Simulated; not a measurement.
## PbO2, one structure, two calculations

Cell: a structure deposited in the COD whose atoms were relaxed with PBE, the cell held.

Space group Pbcn (No. 60); a = 4.9470, b = 5.9510, c = 5.4970 Å.

```
site  Wyckoff  site symmetry       x       y       z
  Pb       4c            .2.  0.0000  0.1809  0.2500
   O       8d              1  0.2607  0.4110  0.4327
```

One atom of each set is listed.

First run. All values are calculated (DFT, PBE, plane waves and PAW, scalar-relativistic, 420 eV cutoff, Γ-centred 7×6×6 k-points, Fermi–Dirac smearing 0.05 eV), not measured.

```tsv
site	V_zz (10²¹ V/m²)	η
Pb	-7.50	0.17
O	-11.32	0.46
```

Second run. The same atoms and settings, except that the functional is r2SCAN and the cutoff is 500 eV.

(1) What does the second run give?

Results:

(1) 

```
site    V_zz     η  change of V_zz
  Pb   -7.52  0.15           -0.02
   O  -11.42  0.46           -0.10
```

The largest change of V_zz is on O, from -11.32 to -11.42. In per cent, |V_zz| changes by 0 on Pb, +1 on O (all sites that start above 2).

The run finds no gap above 0.1 eV (a metal, or nearly one), so the gradients can move by 10 % or more with the k-mesh. Spin–orbit coupling is left out, which by the program's warning shifts gradients at and beside heavy atoms such as Pb by some per cent, and by up to a factor of two. Semilocal functionals make gaps too small and can close them, so the real compound need not be a metal.
For the first run: At this cell the PBE pressure is 8 GPa, so with PBE the cell would grow if it were relaxed.

Of two timed runs behind this (inputs of 12 atoms), the shorter needed 2.3 min of wall time and the longer 3.1 min, on one thread of Intel Xeon Platinum 8259CL (Skylake/Cascade Lake). Launch command: `dft run input.yaml --threads 1 --pin off --max-ram 2560MiB --backend cpu --events-out ev --progress --plain --runs-dir out`. The hosts were shared with other jobs. The program was a development build.
